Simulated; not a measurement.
A (001) slab of Mo2N (I4_1/amd (No. 141)), 5 planes, outer planes Mo2N (top) and Mo2N (bottom), with 15 atoms (Mo10N5) in a surface cell of A = 18.092 Å², as cut from the bulk:

```xyz
15
Lattice="4.2534 0.0000 0.0000 0.0000 4.2534 0.0000 0.0000 0.0000 23.2009" Properties=species:S:1:pos:R:3 pbc="T T T"
Mo    0.0000    2.1267    7.5000
N     2.1267    2.1267    7.5858
Mo    2.1267    0.0000    7.6715
Mo    0.0000    0.0000    9.5074
N     0.0000    2.1267    9.5931
Mo    2.1267    2.1267    9.6789
Mo    2.1267    0.0000   11.5147
N     0.0000    0.0000   11.6005
Mo    0.0000    2.1267   11.6862
Mo    2.1267    2.1267   13.5221
N     2.1267    0.0000   13.6078
Mo    0.0000    0.0000   13.6936
Mo    0.0000    2.1267   15.5294
N     2.1267    2.1267   15.6152
Mo    2.1267    0.0000   15.7009
```

Level of theory: DFT PBE, scalar-relativistic, plane waves, PAW. Settings: cutoff 420 eV, Γ-centred mesh 8×8×1 on the computed 15-atom cell, Gaussian smearing of 0.10 eV; no spin polarisation. The cell repeats along c with a dipole correction in the vacuum.

Against the same 15 atoms in the bulk, the slab as cut lies 5.058 eV higher and the relaxed slab 3.905 eV higher.

Question: Work out the surface energy before and after relaxation.

Answer: The slab has two faces, so γ = (E_slab − N·E_bulk)/(2A), the mean of both. As cut: 5.058/(2 × 18.092) = 0.1398 eV/Å², and 1 eV/Å² = 16.02 J/m², so γ = 2.24 J/m². Relaxed: 3.905/(2 × 18.092) = 0.1079 eV/Å² = 1.73 J/m². Relaxation recovers 23 % of the cost of cutting.

Question: What is the ideal work of this cut, per area?

Answer: Griffith's ideal work is 2γ: 4.48 J/m² if the new faces stay rigid, 3.46 J/m² if they relax. One thickness was run, 5 planes, so γ can still shift with it.

Spin polarisation was left out, and a magnetic state may lie lower.

Cutting Mo2N along (001) is costly, and relaxation lowers the surface energy from 2.24 to 1.73 J/m², so most of the cost remains. The cut severs Mo–N bonds along the normal, which join Mo d and N p states, and also removes Mo–Mo contacts between neighbouring planes. Atoms in the outer planes can recover part of this loss by strengthening their remaining bonds, probably through an inward shift and a change in the rumpling of Mo against N. They cannot replace the missing neighbours.

In the slab as cut, a fourfold rotoinversion about the central N exchanges the two faces, so the mean surface energy is also that of each face, and it stays so on relaxation if this symmetry is kept. Since the slab has the bulk composition, the result does not depend on the nitrogen chemical potential. The work of separation is a thermodynamic cost, not a measured fracture energy, which would also include plastic dissipation. Without other orientations for comparison, it does not show that (001) is the preferred cleavage plane.

Wall times, where recorded: PBE single point (2 runs, 6 to 15 atoms), 9.6 to 86 s each on 2 threads of Arm Neoverse V2; PBE cell relaxation (6 atoms), 4.3 min on one thread of Arm Neoverse V1; PBE relaxation (15 atoms), 6.1 min on 2 threads of Arm Neoverse V2. Launch command of the longest: `dft run input.yaml --threads 2 --pin off --max-ram 5120MiB --backend cpu --events-out ev --progress --plain --runs-dir out`. Each time covers all that its run computed. The hosts were shared, so the times are rough. The program was a development build.
